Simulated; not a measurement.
# LaIrSi (LaSiIr-type): equation of state

One table from this session's results is given with a row withheld; the runs are named, their logs left out.

Computed with an electronic-structure code (DFT r²SCAN, scalar-relativistic, plane waves, PAW, unless a step's input says otherwise).

### Starting point

It takes space group P2_13 (No. 198, cubic). Conventional cell: a = 6.414 Å, b = 6.414 Å, c = 6.414 Å, α = 90.00°, β = 90.00°, γ = 90.00°. La (site symmetry 3) has 4 Ir at 3.15 to 3.17 Å and 7 Si at 3.29 to 3.57 Å as nearest neighbours. Around Si (site symmetry 3) lie 3 Ir at 2.33 Å and 4 La at 3.29 to 3.36 Å. Ir (site symmetry 3) is surrounded by 3 Si at 2.33 Å.

Structure file:

```
CELL_PARAMETERS angstrom
6.41388 0.00000 0.00000
0.00000 6.41388 0.00000
0.00000 0.00000 6.41388
ATOMIC_POSITIONS crystal
La 0.13916 0.13916 0.13916
La 0.36084 0.86084 0.63916
La 0.63916 0.36084 0.86084
La 0.86084 0.63916 0.36084
Si 0.84331 0.84331 0.84331
Si 0.65669 0.15669 0.34331
Si 0.34331 0.65669 0.15669
Si 0.15669 0.34331 0.65669
Ir 0.42415 0.42415 0.42415
Ir 0.07585 0.57585 0.92415
Ir 0.92415 0.07585 0.57585
Ir 0.57585 0.92415 0.07585
```

An earlier run at r²SCAN left this cell at 21.988 Å³/atom and 0.01 GPa (4×4×4 mesh).

Volume factors to run: 0.980, 1.020, 0.960, 1.040, 1.070.

The first run:

Input file input.yaml:

```yaml
crystal:
  lattice:
    - [6.3708286925, 0.0, 0.0]
    - [0.0, 6.3708286925, 0.0]
    - [0.0, 0.0, 6.3708286925]
  atoms:
    - { symbol: La, position: [0.1391638995, 0.1391638995, 0.1391638995] }
    - { symbol: La, position: [0.3608361005, 0.8608361005, 0.6391638995] }
    - { symbol: La, position: [0.6391638995, 0.3608361005, 0.8608361005] }
    - { symbol: La, position: [0.8608361005, 0.6391638995, 0.3608361005] }
    - { symbol: Si, position: [0.8433121899, 0.8433121899, 0.8433121899] }
    - { symbol: Si, position: [0.6566878101, 0.1566878101, 0.3433121899] }
    - { symbol: Si, position: [0.3433121899, 0.6566878101, 0.1566878101] }
    - { symbol: Si, position: [0.1566878101, 0.3433121899, 0.6566878101] }
    - { symbol: Ir, position: [0.4241457197, 0.4241457197, 0.4241457197] }
    - { symbol: Ir, position: [0.0758542803, 0.5758542803, 0.9241457197] }
    - { symbol: Ir, position: [0.9241457197, 0.0758542803, 0.5758542803] }
    - { symbol: Ir, position: [0.5758542803, 0.9241457197, 0.0758542803] }
basis:
  ecutwfc: 500
  ecutrho_ratio: 4
kpoints:
  mp_grid: { grid: [4, 4, 4] }
hamiltonian:
  xc: r2scan
scf:
  occupations: { method: gaussian, width: 0.05 }
output:
  forces: true
  stress: true
  eigenvalues: true
relax:
  f_tol: 0.01
  max_steps: 40
```

Run with:

```
> dft run input.yaml --threads 4 --pin off --max-ram 8192MiB --backend cpu --events-out ev --progress --plain --runs-dir out
```

Among the steps run: Volume × 0.980; Volume × 1.020; At 0.960 of the relaxed volume; Volume × 1.040; Volume × 1.070.

One of the session's tables, all rows but one given; the rest of the session is left out.

It belongs to the step «Energy and pressure against volume». 

```
volume (Å³/atom)  energy (meV/atom)  pressure (GPa)
          21.108              13.52            5.17
          21.548               3.17            2.41
          21.988               0.00            0.01
          22.427               3.15           -2.21
          22.867                  ?               ?
          23.527              33.78           -6.45
```

Estimate the missing values for volume (Å³/atom) = 22.867.

Worked estimate for «energy (meV/atom)». A straight line through the neighbours (22.427, 3.15) and (23.527, 33.78) gives 3.15 + (33.78 − 3.15) × (22.867 − 22.427) / (23.527 − 22.427) = 15.40; a parabola fitted to 3 rows on both sides gives 11.50.

As computed: energy (meV/atom): 11.87; pressure (GPa): -4.11. In «energy (meV/atom)» the line misses by +3.53 and the parabola by -0.37.

To keep in mind: Warnings in the runs' records: stress scf threshold loose.

Wall-clock times with 12 atoms in the input, where recorded: r2SCAN relaxation (5 runs), 44 to 62 s each; r2SCAN single point, 83 s. They ran on 4 threads of Intel Xeon Platinum 8259CL (Skylake/Cascade Lake). This isn't a like-for-like benchmark. The hosts were shared with other jobs. The program was a development build.
